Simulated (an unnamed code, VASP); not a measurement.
# Sn24O47 (V_O hop (2.6 A)) in two plane-wave programs

Aim: how closely do two programs agree when they are given the same cell, functional and k mesh? The unnamed-code run is a path of several images between two structures; VASP solves one of them, and the two are compared there.

Calculated with the unnamed code; plane waves, with VASP 6.6.1 beside it; PBEsol.

**1. The starting structure**

The cell holds 71 atoms: 24 Sn and 47 O. Its edges and angles: a = 9.536 Å, b = 9.536 Å, c = 9.636 Å, α = 90.0°, β = 90.0°, γ = 90.0°. It derives from SnO2 (SnO2 (P4_2/mnm)). Nearest the centre at fractional (0.500, 0.500, 0.500): O52 at 0.95 Å, Sn22 at 1.72 Å, Sn24 at 1.73 Å, O66 at 2.62 Å, O70 at 2.63 Å, O32 at 2.63 Å, O36 at 2.64 Å, Sn3 at 3.35 Å.

**2. The unnamed code: path of images, PBEsol**

The unnamed code runs on its PAW soft_1 files.

A single point takes one fixed geometry, so differences don't come from the geometry; what else differs is listed under the comparison.

The input, input.yaml:

```yaml
crystal:
  lattice:
    - [9.53562392, 0.0, 0.0]
    - [0.0, 9.53562392, 0.0]
    - [0.0, 0.0, 9.63570775]
  atoms:
    - { symbol: Sn, position: [0.24959344, 0.24978527, 0.16703849] }
    - { symbol: Sn, position: [0.00020798, -0.0003495, 0.00041787] }
    - { symbol: O, position: [0.09638486, 0.40268754, 0.1664731] }
    - { symbol: O, position: [0.40234493, 0.09611491, 0.16805854] }
    - { symbol: O, position: [0.15335455, 0.15236429, 0.00034912] }
    - { symbol: O, position: [0.34768526, 0.34574404, 0.00074463] }
    - { symbol: Sn, position: [0.2484937, 0.24748536, 0.5004827] }
    - { symbol: Sn, position: [-0.00017346, -9.778e-05, 0.3333548] }
    - { symbol: O, position: [0.0959907, 0.40158796, 0.50039551] }
    - { symbol: O, position: [0.40258634, 0.09541804, 0.50045801] }
    - { symbol: O, position: [0.15262263, 0.15193394, 0.33340555] }
    - { symbol: O, position: [0.3439942, 0.34771207, 0.33532626] }
    - { symbol: Sn, position: [0.24978252, 0.25011699, 0.83407328] }
    - { symbol: Sn, position: [3.721e-05, -5.948e-05, 0.66746539] }
    - { symbol: O, position: [0.0963966, 0.40280204, 0.83446006] }
    - { symbol: O, position: [0.40290715, 0.09684589, 0.83284883] }
    - { symbol: O, position: [0.15285068, 0.15197872, 0.66762779] }
    - { symbol: O, position: [0.34381681, 0.34855934, 0.66561574] }
    - { symbol: Sn, position: [0.25038008, 0.74960904, 0.16637321] }
    - { symbol: Sn, position: [-0.00086159, 0.50038904, 0.00041986] }
    - { symbol: O, position: [0.09745579, 0.90251096, 0.16769549] }
    - { symbol: O, position: [0.40319967, 0.59757046, 0.16548394] }
    - { symbol: O, position: [0.15216831, 0.65327066, 0.0004474] }
    - { symbol: O, position: [0.3466148, 0.84760375, 0.00032918] }
    - { symbol: Sn, position: [0.24979482, 0.7500602, 0.50037051] }
    - { symbol: Sn, position: [-0.00011768, 0.49866501, 0.33369422] }
    - { symbol: O, position: [0.09776891, 0.90209254, 0.50040054] }
    - { symbol: O, position: [0.15699692, 0.64907229, 0.33415029] }
    - { symbol: O, position: [0.35152756, 0.84221371, 0.33452195] }
    - { symbol: Sn, position: [0.25027839, 0.74936416, 0.83439983] }
    - { symbol: Sn, position: [-0.00012487, 0.49851886, 0.66706796] }
    - { symbol: O, position: [0.09741781, 0.90240733, 0.83314612] }
    - { symbol: O, position: [0.40233678, 0.59648613, 0.83532509] }
    - { symbol: O, position: [0.15762957, 0.64835778, 0.66625127] }
    - { symbol: O, position: [0.35083282, 0.84275761, 0.66661062] }
    - { symbol: Sn, position: [0.74934888, 0.25059831, 0.16716157] }
    - { symbol: Sn, position: [0.49945877, 0.00068405, 0.00039197] }
    - { symbol: O, position: [0.59571861, 0.40427314, 0.16991399] }
    - { symbol: O, position: [0.9029528, 0.09693253, 0.16660842] }
    - { symbol: O, position: [0.65139884, 0.15499474, 0.00048477] }
    - { symbol: O, position: [0.84486972, 0.34841286, 0.0003753] }
    - { symbol: Sn, position: [0.75100229, 0.24886833, 0.50042391] }
    - { symbol: Sn, position: [0.50130853, 4.29e-06, 0.33374999] }
    - { symbol: O, position: [0.59714124, 0.40282293, 0.5004478] }
    - { symbol: O, position: [0.90374937, 0.09604911, 0.50044363] }
    - { symbol: O, position: [0.65364176, 0.15269638, 0.33346529] }
    - { symbol: O, position: [0.84697985, 0.34640896, 0.33363368] }
    - { symbol: Sn, position: [0.74935225, 0.25038363, 0.83371786] }
    - { symbol: Sn, position: [0.50116749, -5.71e-05, 0.66712099] }
    - { symbol: O, position: [0.59575195, 0.40405771, 0.83115012] }
    - { symbol: O, position: [0.9029293, 0.09681273, 0.83418959] }
    - { symbol: O, position: [0.65334561, 0.15294917, 0.66721404] }
    - { symbol: O, position: [0.84715603, 0.34618352, 0.66740813] }
    - { symbol: Sn, position: [0.74974241, 0.75010138, 0.16673267] }
    - { symbol: Sn, position: [0.50114877, 0.4986925, 0.00050794] }
    - { symbol: O, position: [0.59707702, 0.90349187, 0.1663718] }
    - { symbol: O, position: [0.90292195, 0.59687267, 0.16795712] }
    - { symbol: O, position: [0.65403006, 0.65226369, 6.153e-05] }
    - { symbol: O, position: [0.84752334, 0.84648396, 0.00044103] }
    - { symbol: Sn, position: [0.75237666, 0.75135953, 0.50030993] }
    - { symbol: Sn, position: [0.4975306, 0.50210739, 0.3355392] }
    - { symbol: O, position: [0.59827874, 0.90388209, 0.50043534] }
    - { symbol: O, position: [0.90438437, 0.59718716, 0.50038079] }
    - { symbol: O, position: [0.65137367, 0.65608227, 0.33517761] }
    - { symbol: O, position: [0.84796111, 0.84696428, 0.33317907] }
    - { symbol: Sn, position: [0.75005055, 0.75025957, 0.83376985] }
    - { symbol: Sn, position: [0.49811767, 0.50199164, 0.66555472] }
    - { symbol: O, position: [0.59719797, 0.90349642, 0.83430657] }
    - { symbol: O, position: [0.90370225, 0.59747083, 0.83275764] }
    - { symbol: O, position: [0.65202112, 0.65588411, 0.66547894] }
    - { symbol: O, position: [0.84797322, 0.84713138, 0.66740877] }
basis:
  ecutwfc: 420
  xc_grid: 2
hamiltonian:
  xc: pbesol
  pseudopotentials: { kind: paw, paw: { folder: soft_1 }, xc_functional: pbe }
kpoints:
  mp_grid: { grid: [1, 1, 1], shift: [0.25, 0.25, 0.25] }
scf:
  occupations: { method: fixed }
  max_iter: 120
output:
  forces: true
neb:
  images: 5
  f_tol: 0.04
  climbing: true
  initial_path: idpp
  max_iterations: 45
  order_check: false
  final_atoms:
    - { symbol: Sn, position: [0.24993337, 0.24940356, 0.16702977] }
    - { symbol: Sn, position: [-0.0002387, 8.074e-05, 0.00040805] }
    - { symbol: O, position: [0.09622027, 0.40210904, 0.16808877] }
    - { symbol: O, position: [0.4028956, 0.0962426, 0.16645946] }
    - { symbol: O, position: [0.15254341, 0.15314081, 0.0003661] }
    - { symbol: O, position: [0.34586617, 0.34752694, 0.00075147] }
    - { symbol: Sn, position: [0.24765592, 0.24826794, 0.50049206] }
    - { symbol: Sn, position: [0.0002664, -0.00055212, 0.33327851] }
    - { symbol: O, position: [0.09549913, 0.40231893, 0.50044427] }
    - { symbol: O, position: [0.40168947, 0.09572201, 0.50038483] }
    - { symbol: O, position: [0.15211232, 0.15241011, 0.33338556] }
    - { symbol: O, position: [0.34784582, 0.34384245, 0.33531374] }
    - { symbol: Sn, position: [0.25027498, 0.24958428, 0.83407783] }
    - { symbol: Sn, position: [0.00039984, -0.00042341, 0.66753374] }
    - { symbol: O, position: [0.09697654, 0.40269265, 0.83281524] }
    - { symbol: O, position: [0.40303695, 0.09625722, 0.83449124] }
    - { symbol: O, position: [0.15215811, 0.15260245, 0.6676537] }
    - { symbol: O, position: [0.34862148, 0.34361893, 0.66561533] }
    - { symbol: Sn, position: [0.25083802, 0.74911907, 0.16714361] }
    - { symbol: Sn, position: [0.00088864, 0.4992788, 0.00038538] }
    - { symbol: O, position: [0.09715365, 0.90273781, 0.16648727] }
    - { symbol: O, position: [0.40441311, 0.5955308, 0.16984682] }
    - { symbol: O, position: [0.15526298, 0.65115654, 0.00046635] }
    - { symbol: O, position: [0.34868664, 0.84458543, 0.00034699] }
    - { symbol: Sn, position: [0.2491749, 0.75067362, 0.50040879] }
    - { symbol: Sn, position: [0.00014741, 0.50114617, 0.33375058] }
    - { symbol: O, position: [0.09634059, 0.90350604, 0.50040603] }
    - { symbol: O, position: [0.15281959, 0.65348575, 0.3334267] }
    - { symbol: O, position: [0.34662181, 0.84680901, 0.33360035] }
    - { symbol: Sn, position: [0.25072539, 0.74900821, 0.83366983] }
    - { symbol: Sn, position: [0.00011201, 0.50099621, 0.66711675] }
    - { symbol: O, position: [0.0971065, 0.9026891, 0.83432755] }
    - { symbol: O, position: [0.40431638, 0.59543559, 0.83096806] }
    - { symbol: O, position: [0.15303653, 0.65322236, 0.66721495] }
    - { symbol: O, position: [0.34636262, 0.84702778, 0.66738826] }
    - { symbol: Sn, position: [0.74978786, 0.25023951, 0.16638044] }
    - { symbol: Sn, position: [0.50056495, -0.00104082, 0.00042879] }
    - { symbol: O, position: [0.59776352, 0.4030848, 0.1653917] }
    - { symbol: O, position: [0.90267139, 0.09724757, 0.16778433] }
    - { symbol: O, position: [0.65356292, 0.15188509, 0.00047357] }
    - { symbol: O, position: [0.84795634, 0.34628399, 0.00033825] }
    - { symbol: Sn, position: [0.75072893, 0.2491205, 0.50040716] }
    - { symbol: Sn, position: [0.498849, -0.00026269, 0.33369861] }
    - { symbol: O, position: [0.40291671, 0.59692001, 0.50040807] }
    - { symbol: O, position: [0.90253863, 0.09731085, 0.50040462] }
    - { symbol: O, position: [0.64911663, 0.15702678, 0.33426014] }
    - { symbol: O, position: [0.84223146, 0.35142197, 0.33461428] }
    - { symbol: Sn, position: [0.74960587, 0.25005666, 0.83443208] }
    - { symbol: Sn, position: [0.49870598, -0.00030431, 0.66706601] }
    - { symbol: O, position: [0.59676409, 0.40208155, 0.83542149] }
    - { symbol: O, position: [0.90260311, 0.09717362, 0.83302687] }
    - { symbol: O, position: [0.64842846, 0.15761242, 0.66619812] }
    - { symbol: O, position: [0.84281958, 0.35073048, 0.66655375] }
    - { symbol: Sn, position: [0.75025701, 0.74956849, 0.16673937] }
    - { symbol: Sn, position: [0.49882035, 0.50102261, 0.00040596] }
    - { symbol: O, position: [0.59715132, 0.90287004, 0.16799912] }
    - { symbol: O, position: [0.90359068, 0.59681064, 0.16632031] }
    - { symbol: O, position: [0.65231984, 0.65397768, 6.626e-05] }
    - { symbol: O, position: [0.84670331, 0.84729937, 0.00044744] }
    - { symbol: Sn, position: [0.75158217, 0.75219485, 0.50032457] }
    - { symbol: Sn, position: [0.50227043, 0.49733199, 0.33549496] }
    - { symbol: O, position: [0.59752738, 0.90434534, 0.50036953] }
    - { symbol: O, position: [0.90412311, 0.59816074, 0.50043453] }
    - { symbol: O, position: [0.65622689, 0.65122475, 0.33520192] }
    - { symbol: O, position: [0.84723975, 0.84769164, 0.33316009] }
    - { symbol: Sn, position: [0.7504386, 0.74990766, 0.83378365] }
    - { symbol: Sn, position: [0.50251518, 0.4975754, 0.66532211] }
    - { symbol: O, position: [0.5977346, 0.90362076, 0.83272929] }
    - { symbol: O, position: [0.90360201, 0.59694676, 0.83435667] }
    - { symbol: O, position: [0.65600443, 0.65199882, 0.66549814] }
    - { symbol: O, position: [0.84743242, 0.84773774, 0.66743566] }
```

On the command line:

```
$ dft run input.yaml --threads 4 --pin off --max-ram 8478MiB --backend cpu --events-out ev --progress --plain --runs-dir out
```

Numbers of over 12 decimals in the logs are rounded to 6 here.

Log:

```text
Warning: neb: disabling space-group detection — the band's intermediate images generally break the endpoint symmetry, so the full k-mesh is solved, and no spatial operation symmetrises the density, except that a semilocal band can use its path's symmetry ahead of convergence
Engine: dft, aarch64-unknown-linux-gnu
Pseudopotentials: kind: paw
Pseudopotential: Sn, paw, valence charge 14, recommended cutoff 420 eV (normal), soft_1/Sn.paw
Pseudopotential: O, paw, valence charge 6, recommended cutoff 420 eV (normal), soft_1/O.paw
Functional definition: PBEsol
  exchange = pbesol_x
  correlation = pbesol_c
parallel-image band execution: 3 concurrent image workers
NEB image 0
Crystal: 71 atoms, lattice volume = 876.157 Å³
Basis set: ecut = 420 eV, 17081 PW (Γ), exchange–correlation on 128×128×144 points (8 copies of the dense FFT grid, shifted against one another)
Bands: 380, of which v1, the nominal top of the filled ones, is band 309 counted from 1 (308 counted from 0)
Symmetry: 1 space group operations
k-points: 1
Non-local potential: Sn, projectors of the file, l = 0: 2, l = 1: 2, l = 2: 2, l = 3: 1
Non-local potential: O, projectors of the file, l = 0: 2, l = 1: 2, l = 2: 1
PAW form: soft (Blöchl's): semilocal exchange-correlation on the pseudo side does not see the compensation charge
PAW frozen core: Sn, regenerated for the run's functional, and the local potential with it (the file was generated under x = pbe(κ = 0.804, μ = 0.219515), c = pbe(β = 0.066725))
PAW frozen core: O, regenerated for the run's functional, and the local potential with it (the file was generated under x = pbe(κ = 0.804, μ = 0.219515), c = pbe(β = 0.066725))
PAW one-centre angular grid: Sn, 590 points (default); XC on 64 Gauss nodes
PAW one-centre angular grid: O, 110 points (default); XC on 64 Gauss nodes
Initial density: superposition of atomic densities (chi_scale 0.1, normalization cell, long waves kept (reshape's long-wave potential 0.23 eV rms))
Initial wavefunctions: pseudopotential atomic-orbital guess
Functional: x = pbesol(κ = 0.804, μ = 0.123457), c = pbesol(β = 0.046)
SCF iter   1: F=—  HF=-169163.101082 eV  |F-HF|=—  |Δ(HF+E_count)|=         —  Δρ=6.73e-2  dr2=2.96e1  ethr=3.10e-3  ⟨swp⟩=4.0  Hψ=1226  notcnv=0  defer=68
preconditioner: auto → Resta (q_TF=auto, 2.574 Å⁻¹)  ε∞=3.5  [insulator: Δε(μ)=1.625 eV  Ē_g=19.745 eV  n_scr=250 (ndim 8)  ℏωp=31.2 eV  f_vac=0.000  ε∞_Penn≈3.5]
SCF iter   2: F=—  HF=-169157.373095 eV  |F-HF|=—  |Δ(HF+E_count)|=    5.73e0  Δρ=3.42e-2  dr2=5.45e0  ethr=3.10e-3  ⟨swp⟩=3.0  Hψ=724  notcnv=0  defer=68
SCF iter   3: F=—  HF=-169156.633328 eV  |F-HF|=—  |Δ(HF+E_count)|=   7.40e-1  Δρ=1.01e-2  dr2=8.65e-1  ethr=8.83e-4  ⟨swp⟩=3.0  Hψ=628  notcnv=0  defer=68
SCF iter   4: F=—  HF=-169156.544154 eV  |F-HF|=—  |Δ(HF+E_count)|=   8.92e-2  Δρ=2.30e-3  dr2=3.48e-2  ethr=1.40e-4  ⟨swp⟩=2.0  Hψ=474  notcnv=0  defer=69
SCF iter   5: F=—  HF=-169156.563372 eV  |F-HF|=—  |Δ(HF+E_count)|=   1.92e-2  Δρ=1.15e-3  dr2=9.75e-3  ethr=5.63e-6  ⟨swp⟩=2.0  Hψ=495  notcnv=0  defer=69
SCF iter   6: F=—  HF=-169156.564663 eV  |F-HF|=—  |Δ(HF+E_count)|=   1.29e-3  Δρ=5.67e-4  dr2=2.43e-3  ethr=1.58e-6  ⟨swp⟩=2.0  Hψ=495  notcnv=0  defer=69
SCF iter   7: F=—  HF=-169156.564990 eV  |F-HF|=—  |Δ(HF+E_count)|=   3.27e-4  Δρ=1.74e-4  dr2=2.46e-4  ethr=3.94e-7  ⟨swp⟩=2.0  Hψ=453  notcnv=0  defer=65
SCF iter   8: F=—  HF=-169156.565049 eV  |F-HF|=—  |Δ(HF+E_count)|=   5.89e-5  Δρ=7.68e-5  dr2=4.49e-5  ethr=3.98e-8  ⟨swp⟩=2.0  Hψ=500  notcnv=0  defer=64
SCF iter   9: F=—  HF=-169156.565966 eV  |F-HF|=—  |Δ(HF+E_count)|=   9.17e-4  Δρ=1.34e-5  dr2=1.54e-6  ethr=7.27e-9  ⟨swp⟩=2.0  Hψ=493  notcnv=0  defer=64
SCF iter  10: F=—  HF=-169156.565967 eV  |F-HF|=—  |Δ(HF+E_count)|=   1.05e-6  Δρ=8.65e-6  dr2=5.77e-7  ethr=2.49e-10  ⟨swp⟩=2.0  Hψ=504  notcnv=0  defer=64
SCF iter  11: F=—  HF=-169156.565967 eV  |F-HF|=—  |Δ(HF+E_count)|=   7.88e-8  Δρ=3.58e-6  dr2=1.02e-7  ethr=9.34e-11  ⟨swp⟩=2.0  Hψ=500  notcnv=0  defer=64
SCF iter  12: F=-169156.565967 eV  HF=-169156.565967 eV  |F-HF|=3.06e-9  |Δ(HF+E_count)|=   1.75e-8  Δρ=7.69e-7  dr2=5.12e-9  ethr=1.62e-11  ⟨swp⟩=4.0  Hψ=1010  notcnv=0
SCF 1 converged in 12 iterations: F = -169156.565967 eV  dr2 = 5.12e-9
  greatest PAW one-centre occupation: 0.997 electrons in one spin orbital (limit 2), on the Sn atom at site 7 (counted from 0), in its partial waves of l = 2
NSCF: frozen V_eff on 1 k-points
NEB image 6
SCF iter   1: F=—  HF=-169163.103497 eV  |F-HF|=—  |Δ(HF+E_count)|=         —  Δρ=6.73e-2  dr2=2.96e1  ethr=3.10e-3  ⟨swp⟩=4.0  Hψ=1226  notcnv=0  defer=68
preconditioner: auto → Resta (q_TF=auto, 2.574 Å⁻¹)  ε∞=3.5  [insulator: Δε(μ)=1.623 eV  Ē_g=19.745 eV  n_scr=250 (ndim 8)  ℏωp=31.2 eV  f_vac=0.000  ε∞_Penn≈3.5]
[...]
this run last wrote the band of iteration 6 to <dir>
--- NEB band (7 images, 6 band iterations, 273 SCF iterations) ---
  forward barrier  = 2.099369 eV
  backward barrier = 2.099549 eV
  climbing image's point = of an order that was not read
  energies are F+E_penalty+E_count in eV, relative to image 0
  image     s (Å)  Δ vs image 0  max|band force component| (eV/Å)
      0    0.0000      0.000000                                 —
      1    0.4988      0.547504                          2.496e-2
      2    0.9977      1.589169                          2.042e-2
  *   3    1.4967      2.099369                          1.757e-2
      4    1.9959      1.588709                          1.972e-2
      5    2.4950      0.546560                          2.520e-2
      6    2.9940     -0.000181                                 —
  climbing-image geometry (image 3):
  cell:  # Å, volume = 876.1568 Å³
    - [9.53562392, 0.0, 0.0]
    - [0.0, 9.53562392, 0.0]
    - [0.0, 0.0, 9.63570775]
  atoms:
    - { symbol: Sn, position: [0.247454, 0.247250, 0.166538] }
    - { symbol: Sn, position: [-0.000122294, -0.000303609, 0.000401201] }
    - { symbol: O, position: [0.093411, 0.399978, 0.167365] }
    - { symbol: O, position: [0.400185, 0.093211, 0.167358] }
    - { symbol: O, position: [0.151133, 0.150936, 0.000255609] }
    - { symbol: O, position: [0.346081, 0.345888, 0.00075941] }
    - { symbol: Sn, position: [0.254387, 0.254184, 0.500433] }
    - { symbol: Sn, position: [0.000630656, 0.000399038, 0.333172] }
    - { symbol: O, position: [0.096032, 0.401319, 0.500348] }
    - { symbol: O, position: [0.401515, 0.095824, 0.500347] }
    - { symbol: O, position: [0.152879, 0.152675, 0.335689] }
    - { symbol: O, position: [0.347326, 0.347120, 0.326728] }
    - { symbol: Sn, position: [0.247506, 0.247303, 0.834444] }
    - { symbol: Sn, position: [0.000706371, 0.000467677, 0.667619] }
    - { symbol: O, position: [0.093906, 0.400425, 0.833602] }
    - { symbol: O, position: [0.400635, 0.093710, 0.833610] }
    - { symbol: O, position: [0.152937, 0.152730, 0.664861] }
    - { symbol: O, position: [0.347384, 0.347174, 0.674520] }
    - { symbol: Sn, position: [0.247615, 0.752459, 0.165970] }
    - { symbol: Sn, position: [-0.000146904, 0.499880, 0.000407467] }
    - { symbol: O, position: [0.096903, 0.903446, 0.168348] }
    - { symbol: O, position: [0.400192, 0.600849, 0.158303] }
    - { symbol: O, position: [0.151310, 0.654084, 0.000269471] }
    - { symbol: O, position: [0.345735, 0.848433, 0.000535663] }
    - { symbol: Sn, position: [0.242707, 0.756415, 0.500397] }
    - { symbol: Sn, position: [1.0170849203148632e-6, 0.499765, 0.333607] }
    - { symbol: O, position: [0.095065, 0.904106, 0.500390] }
    - { symbol: O, position: [0.161876, 0.645942, 0.335104] }
    - { symbol: O, position: [0.354677, 0.836840, 0.336399] }
    - { symbol: Sn, position: [0.247530, 0.752368, 0.834847] }
    - { symbol: Sn, position: [0.000111227, 0.499576, 0.667221] }
    - { symbol: O, position: [0.096823, 0.903366, 0.832460] }
    - { symbol: O, position: [0.400023, 0.600666, 0.842551] }
    - { symbol: O, position: [0.162664, 0.645265, 0.664992] }
    - { symbol: O, position: [0.354022, 0.837590, 0.665129] }
    - { symbol: Sn, position: [0.752663, 0.247411, 0.165973] }
    - { symbol: Sn, position: [0.500092, -0.000354463, 0.000407642] }
    - { symbol: O, position: [0.601063, 0.399991, 0.158283] }
[...]
- { symbol: Sn, position: [0.756653, 0.242468, 0.500397] }
    - { symbol: Sn, position: [0.499965, -0.000197824, 0.333608] }
[...]
- { symbol: Sn, position: [0.752576, 0.247321, 0.834845] }
    - { symbol: Sn, position: [0.499775, -8.460487668062107e-5, 0.667222] }
[...]
- { symbol: Sn, position: [0.752143, 0.751940, 0.166517] }
    - { symbol: Sn, position: [0.499671, 0.499490, 0.000435862] }
[...]
- { symbol: Sn, position: [0.749045, 0.748842, 0.500409] }
    - { symbol: Sn, position: [0.501022, 0.500796, 0.307921] }
    - { symbol: O, position: [0.599349, 0.904799, 0.500479] }
    - { symbol: O, position: [0.904994, 0.599138, 0.500477] }
    - { symbol: O, position: [0.652918, 0.652721, 0.329565] }
    - { symbol: O, position: [0.847908, 0.847691, 0.334818] }
    - { symbol: Sn, position: [0.752212, 0.752009, 0.834165] }
    - { symbol: Sn, position: [0.500981, 0.500744, 0.692929] }
    - { symbol: O, position: [0.599591, 0.905599, 0.833200] }
    - { symbol: O, position: [0.905786, 0.599371, 0.833209] }
    - { symbol: O, position: [0.652992, 0.652791, 0.670832] }
    - { symbol: O, position: [0.847978, 0.847758, 0.666247] }
```

Run time: 16 min. Hardware: 4 threads of Arm Neoverse V1, shared host; peak memory 5.1 GiB.

[end of part 1 of 3]

[Lines on the potential files, build, host, timing and source positions are cut from VASP's logs without a mark.]

[Logs are printed without paths, hosts, clocks, repeated set-up lines and the standing remarks that a program may print on its own settings, such as how far it seeks lower states.]

[Hosts, paths, dates, database ids (printed as entryN), source tags and the programs' standing remarks are cut or masked in the printed files.]

[VASP runs that did not converge can be left out without a line of their own.]
